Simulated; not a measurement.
## AlH3O3: Electric field gradients

The cell is a Materials Project structure (computed, not necessarily an observed phase).

Space group P2_12_12_1 (No. 19); a = 5.0780, b = 5.1357, c = 7.2506 Å.

```csv
site,Wyckoff,site symmetry,x,y,z
Al,4a,1,0.2478,0.0000,0.4997
H5,4a,1,0.0296,0.2049,0.7530
H6,4a,1,0.0819,0.3328,0.2951
H7,4a,1,0.2161,0.4610,0.0207
O17,4a,1,0.0739,0.3200,0.4330
O18,4a,1,0.0876,0.3237,0.0604
O19,4a,1,0.1293,0.0380,0.7501
```

One atom of each set is listed.

Method: Kohn–Sham DFT, r2SCAN, plane waves and PAW, scalar-relativistic, 500 eV cutoff, Γ-centred 5×5×4 k-points, Fermi–Dirac smearing 0.02 eV.

Conventions: |V_zz| ≥ |V_yy| ≥ |V_xx|, η = (V_xx − V_yy)/V_zz, C_Q = eQV_zz/h.

Al-27: I = 5/2, Q = 146.6 mb; H-2: I = 1, Q = 2.858 mb; ¹⁷O: I = 5/2, Q = -25.58 mb. Nuclear quadrupole moments: year-2017 set (Pyykkö).

Problem. What field gradients does the calculation give at each kind of site?

Solution. 

```csv
site,atoms,first shell,"V_xx, V_yy, V_zz (10²¹ V/m²)",η,C_Q (MHz)
Al,4,6 O at 1.91–1.98 Å,"-0.18, -0.54, 0.73",0.49,2.58
H5,4,1 O at 1.00 Å; also 2 O at 1.89–2.33 Å,"-1.39, -1.72, 3.10",0.11,0.215
H6,4,1 O at 1.00 Å; also 1 O at 1.70 Å,"-1.20, -1.47, 2.68",0.10,0.185
H7,4,1 O at 1.00 Å; also 1 O at 1.68 Å,"-1.20, -1.46, 2.66",0.10,0.184
O17,4,"1 H at 1.00 Å, 2 Al at 1.93–1.96 Å; also 1 H at 1.68 Å","-0.70, -8.26, 8.95",0.84,-5.54
O18,4,"1 H at 1.00 Å, 2 Al at 1.91–1.98 Å; also 1 H at 1.70 Å","-0.86, -7.54, 8.40",0.80,-5.19
O19,4,"1 H at 1.00 Å, 2 Al at 1.92 Å; also 1 H at 1.89 Å","-1.09, -9.67, 10.76",0.80,-6.66
```

At H5, H6 and H7 V_zz points along its bond to O (within 2°) in each case.

At this cell the r2SCAN pressure is -5 GPa, so with r2SCAN the cell would shrink if it were relaxed. The entry's cell may itself be off. The largest force is 0.9 eV/Å, so the atoms aren't at the calculated equilibrium and relaxing them would move these values. With these PAW files V_zz is typically within 2 to 3 % of all-electron values, but misses above 10 % occur on Al.

Hardware: 1 thread of Intel Xeon Platinum 8488C (Sapphire Rapids) (x86_64; 16 cores open to the job, memory cap 2.5 GiB, no GPU), a shared host with a load of 0.3 a core. Wall time 56 s, CPU time 55 s, peak memory 0.92 GiB.
